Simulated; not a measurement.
Crystal: EuFe2As2.

```xyz
5
Lattice="0.0000 2.7773 6.0295 2.7492 0.0000 6.0295 2.7492 2.7773 0.0000" Properties=species:S:1:pos:R:3 pbc="T T T"
Eu    0.0000    0.0000    0.0000
As    2.7492    2.7773    7.6792
As    2.7492    2.7773    4.3798
Fe    1.3746    1.3886    3.0147
Fe    4.1237    4.1659    9.0442
```

```yaml
Program: an electronic-structure code
Task: relaxation of cell and atoms
Functional: PBE
Potentials_or_basis: built-in PAW
Cutoff: "420 eV (not typed: the program's choice for these potentials)"
k_mesh: 7 × 7 × 7
Occupations: fermi-dirac, width 0.05 eV
Spin: collinear spin, ferromagnetic start
Starting_moments: "[7.0, 0.0, 0.0, 3.0, 3.0] μB"
```

At the start: volume 18.41 Å³/atom.

**Question.** Where does the relaxation end?

**Answer.** It ends after 10 steps and the volume is 17.02 Å³/atom (-7.6 %); space group I4/mmm (No. 139, to 0.05 Å); moment 6.80 μB per cell.

Step by step:
```csv
step,energy change (eV),largest force (eV/Å),volume (Å³)
1,0.0000,0.7455,92.07
2,-0.1042,0.5600,87.35
3,-0.1426,0.0672,86.74
4,-0.1860,0.0883,86.23
5,-0.2106,0.4618,85.70
6,-0.2248,0.0014,85.94
7,-0.2269,0.0043,85.04
8,-0.2269,0.0071,85.11
9,-0.2270,0.0004,85.09
10,-0.2247,0.0007,85.09
```

Final structure:
```
CELL_PARAMETERS angstrom
0.00000 2.80664 5.40151
2.80653 0.00000 5.40151
2.80653 2.80664 0.00000
ATOMIC_POSITIONS crystal
Eu 0.00000 0.00000 0.00000
As 0.64062 0.64062 0.35938
As 0.35938 0.35938 0.64062
Fe 0.25000 0.25000 0.25000
Fe 0.75000 0.75000 0.75000
```

Caveat: the plane-wave basis is chosen anew once the cell has moved, so the energies of steps on either side of that aren't comparable; without U or exact exchange the f levels are misplaced, which can close gaps and shift moments and volumes; only a ferromagnetic start was run, and an antiferromagnetic order may lie lower in energy.

Time and hardware: the PBE cell relaxation behind this (5 atoms in its input) needed 92 s of wall time on 2 threads of AMD EPYC 9R45 (Zen 5), with a peak memory of 1.1 GiB. The command was `dft run input.yaml --threads 2 --pin off --max-ram 5632MiB --backend cpu --events-out ev --progress --plain --runs-dir out`. The host was shared, and the program was a development build.
